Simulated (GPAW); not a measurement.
A run of GPAW 26.7.0 is set up as follows.

File run.py:

```python
from ase.calculators.mixing import SumCalculator
from ase.filters import FrechetCellFilter
from ase.io import read, write
from ase.optimize import BFGS
from dftd4.ase import DFTD4
from gpaw import GPAW, PW

atoms = read('POSCAR')

calc = GPAW(mode=PW(600),
            xc='revPBE',
            kpts={'size': (8, 8, 4), 'gamma': True},
            occupations={'name': 'fermi-dirac', 'width': 0.05},
            nbands=18,
            convergence={'density': 1e-05, 'forces': 0.0001},
            maxiter=150,
            txt='gpaw.txt')
atoms.calc = SumCalculator([calc, DFTD4(method='revpbe')])
opt = BFGS(FrechetCellFilter(atoms), trajectory='relax.traj', logfile='-')
done = opt.run(fmax=0.01, steps=60)
calc.write('gs.gpw')
write('result.traj', atoms)
print('Converged:', done)
print('Cell:', atoms.cell.cellpar().round(4))
print('Volume:', round(atoms.get_volume(), 4))
print(atoms.get_scaled_positions().round(5))
```

POSCAR

```
GaAs
1.0
    3.9935904432      0.0000000000      0.0000000000
   -1.9967952216      3.4585507761      0.0000000000
    0.0000000000      0.0000000000      6.5861091900
As Ga
2 2
Direct
    0.6666666667      0.3333333333      0.8740159000
    0.3333333333      0.6666666667      0.3740159000
    0.6666666667      0.3333333333      0.4999841000
    0.3333333333      0.6666666667      0.9999841000
```

Potentials or basis: the program's PAW data sets (release 1.2.1) made for this functional, pw.

The run is started by

```console
$ OMP_NUM_THREADS=1 python run.py
```

Predict the relaxed volume.

22.74 Å³/atom.

Estimate the dispersion energy per atom.

-0.685 eV.

Final structure:
```xyz
4
Lattice="3.9935 0.0000 0.0000 -1.9967 3.4584 0.0000 0.0000 0.0000 6.5854" Properties=species:S:1:pos:R:3 pbc="T T T"
As    1.9967    1.1528    5.7541
As    0.0000    2.3056    2.4614
Ga    1.9967    1.1528    3.2942
Ga    0.0000    2.3056    6.5869
```

Caveat: the real-space grid changes only in steps as the cell moves.

The revPBE+D4 cell relaxation behind this (4 atoms in its input) needed 79 s of wall time on one thread of Intel Xeon Platinum 8375C (Ice Lake). The host was shared with other jobs.
